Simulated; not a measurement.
# PtS2: the effect of functional

Crystal: PtS2.

```
Pt S
1.0
     3.54320    0.00000    0.00000
    -1.77160    3.06850    0.00000
     0.00000    0.00000    5.03880
Pt S
1 2
Direct
  0.00000 0.00000 0.00000
  0.66667 0.33333 0.77300
  0.33333 0.66667 0.22700
```

Alike in all runs:

```yaml
Program: an electronic-structure code
Task: band structure
Potentials_or_basis: all-electron LAPW, scalar-relativistic
Basis_error_allowed: 0.002 eV/atom
k_mesh: 9 × 9 × 5
Occupations: fermi-dirac, width 0.05 eV
Spin: no spin polarisation
```

```csv
functional,cutoff,gap on the mesh (eV),pressure (GPa),largest force (eV/Å)
PBEsol,274 eV (chosen from the basis error),0.96,6.4,0.95
LDA,275 eV (chosen from the basis error),?,?,?
r2SCAN,274 eV (chosen from the basis error),1.20,9.3,1.22
```

Problem. What does the run with functional LDA give?

Solution. gap on the mesh 0.91 eV; pressure 3.6 GPa; largest force 0.81 eV/Å.

Caveats: spin-orbit coupling is left out, which moves the levels of the heavy elements; forces of over 1 eV/Å show positions far from the minimum, so gaps and moduli don't describe the material at rest (some runs).

Runs at the PBE level aren't shown here.

Wall times with 3 atoms in the input: LDA band structure, 27 s; PBEsol band structure, 28 s; r2SCAN band structure, 31 s. They ran on 2 threads of AMD EPYC 7R43 (Zen 3). Each time covers all that its run computed. The hosts were shared, so the times are rough. The program was a development build.
